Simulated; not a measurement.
**NbRh: strain and displacement**

```xyz
2
Lattice="2.8420 0.0000 0.0000 0.0000 2.8420 0.0000 0.0000 0.0000 3.8090" Properties=species:S:1:pos:R:3 pbc="T T T"
Nb    0.0000    0.0000    0.0000
Rh    1.4210    1.4210    1.9045
```

Atoms are numbered in the order listed.

The cell is COD entry 2310202, as deposited and not checked against the literature; nothing was relaxed.

Level of theory: DFT, PBEsol, all-electron LAPW, scalar-relativistic.

The runs use a Γ-centred 14×14×11 k mesh, Fermi–Dirac smearing of 0.05 eV, basis error target 1 meV/atom, no spin polarisation.

The unchanged cell is at -0.69 GPa.

In a metal, stresses and small energies carry noise from the k mesh.

x, y and z are the Cartesian axes of the cell as listed; fractional coordinates follow a strain, and an engineering shear is twice the off-diagonal strain component.

(1) With this change (equal xy, yz and zx engineering shear strains of -2 %), what becomes of the energy and stress?

(2) With this change (equal xy, yz and zx engineering shear strains of -1 %), what becomes of the energy and stress?

(3) With this change (equal xy, yz and zx engineering shear strains of +1 %), what becomes of the energy and stress?

(4) With this change (equal xy, yz and zx engineering shear strains of +2 %), what becomes of the energy and stress?

Results:

(1) Energy change +5 meV/atom; stress change (xx, yy, zz, yz, xz, xy) 0.17, 0.17, 0.37, 2.25, 2.25, 0.67 GPa, compression positive.

(2) Energy change +1 meV/atom; stress change (xx, yy, zz, yz, xz, xy) 0.04, 0.04, 0.10, 1.11, 1.11, 0.33 GPa, compression positive.

(3) Energy change +1 meV/atom; stress change (xx, yy, zz, yz, xz, xy) 0.04, 0.04, 0.10, -1.12, -1.12, -0.34 GPa, compression positive.

(4) Energy change +5 meV/atom; stress change (xx, yy, zz, yz, xz, xy) 0.17, 0.17, 0.38, -2.25, -2.25, -0.69 GPa, compression positive.

Timing: 5 timed runs behind this (inputs of 2 atoms) took 84 to 96 s of wall time each (median 95 s), on one thread of Arm Neoverse V1 or Intel Xeon 6975P-C (Granite Rapids). Launch command: `dft run input.yaml --threads 1 --pin off --max-ram 3072MiB --backend cpu --events-out ev --progress --plain --runs-dir out`. The hosts were shared with other jobs. The program was a development build.
